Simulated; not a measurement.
## TiFe

The computed numbers are results of PBE, scalar-relativistic (collinear spin) in a plane-wave PAW code at 420 eV, Γ-centred 12×12×12 mesh, 0.05 eV Gaussian smearing; PAW files: the program's generated set soft_2.

```
Ti Fe
1.0
     2.95433    0.00000    0.00000
     0.00000    2.95433    0.00000
     0.00000    0.00000    2.95433
Ti Fe
1 1
Direct
  0.50000 0.50000 0.50000
  0.00000 0.00000 0.00000
```

The chain of runs began from a cell as deposited in COD, expanded in volume.

Magnetic state: non-magnetic, site spin moments none.

Task: Which orbitals carry the states at the Fermi level, and how many states are there?

Result: Within 0.1 eV of it: Ti 3d 52 %, Fe 3d 39 % (shares among the projected shells). The density of states at the Fermi level is about 0.41 states/eV per cell, averaged over 0.3 eV.

Density of states (tetrahedra, averaged over 0.3 eV; states/eV per cell of 2 atoms; energy in eV from the Fermi level; projections on Löwdin-orthogonalised atomic orbitals, summed over sites):

```csv
E,total,Fe 3d up,Fe 3d down,Ti 3d up,Ti 3d down,Fe 4s
-6.70,0.12,0.00,0.00,0.00,0.00,0.04
-6.40,0.16,0.00,0.00,0.00,0.00,0.05
-6.10,0.19,0.00,0.00,0.00,0.00,0.06
-5.80,0.22,0.00,0.00,0.00,0.00,0.08
-5.50,0.26,0.00,0.00,0.01,0.01,0.09
-5.20,0.30,0.01,0.01,0.01,0.01,0.11
-4.90,0.36,0.01,0.01,0.01,0.01,0.13
-4.60,0.45,0.02,0.02,0.03,0.03,0.16
-4.30,0.65,0.05,0.05,0.06,0.06,0.22
-4.00,1.43,0.18,0.18,0.22,0.22,0.41
-3.70,1.16,0.18,0.18,0.19,0.19,0.30
-3.40,2.04,0.47,0.47,0.34,0.34,0.14
-3.10,3.41,0.87,0.87,0.55,0.55,0.16
-2.80,2.47,0.72,0.72,0.37,0.37,0.07
-2.50,1.65,0.55,0.55,0.21,0.21,0.02
-2.20,4.19,1.49,1.49,0.54,0.54,0.02
-1.90,4.41,1.58,1.58,0.54,0.54,0.05
-1.60,4.22,1.50,1.50,0.47,0.47,0.09
-1.30,5.69,2.02,2.02,0.58,0.58,0.13
-1.00,3.54,1.23,1.23,0.34,0.34,0.07
-0.70,2.07,0.79,0.79,0.13,0.13,0.04
-0.40,0.50,0.10,0.10,0.07,0.07,0.02
-0.10,0.42,0.08,0.08,0.08,0.08,0.01
0.20,0.95,0.29,0.29,0.15,0.15,0.01
0.50,3.03,0.90,0.90,0.52,0.52,0.09
0.80,3.95,0.84,0.84,0.99,0.99,0.08
1.10,4.24,0.67,0.67,1.32,1.32,0.07
1.40,4.05,0.56,0.56,1.31,1.31,0.12
1.70,3.13,0.28,0.28,1.16,1.16,0.12
2.00,1.81,0.13,0.13,0.73,0.73,0.04
2.30,1.35,0.10,0.10,0.53,0.53,0.04
2.60,1.97,0.14,0.14,0.79,0.79,0.04
2.90,4.15,0.32,0.32,1.69,1.69,0.05
3.20,2.42,0.18,0.18,0.96,0.96,0.05
3.50,0.68,0.04,0.04,0.24,0.24,0.04
3.80,0.40,0.03,0.03,0.10,0.10,0.04
4.10,0.47,0.02,0.02,0.11,0.11,0.03
```

Run time: a run of the calculation behind this (2 atoms in its input, 3 SCF iterations) needed 7.5 s of wall time on 4 threads of Arm Neoverse V2, with a peak memory of 0.41 GiB. Command: `dft run input.yaml --threads 4 --pin off --max-ram 7168MiB --backend cpu --events-out ev --progress --plain --runs-dir out`. The host was shared, so the time is rough. The program was a development build.
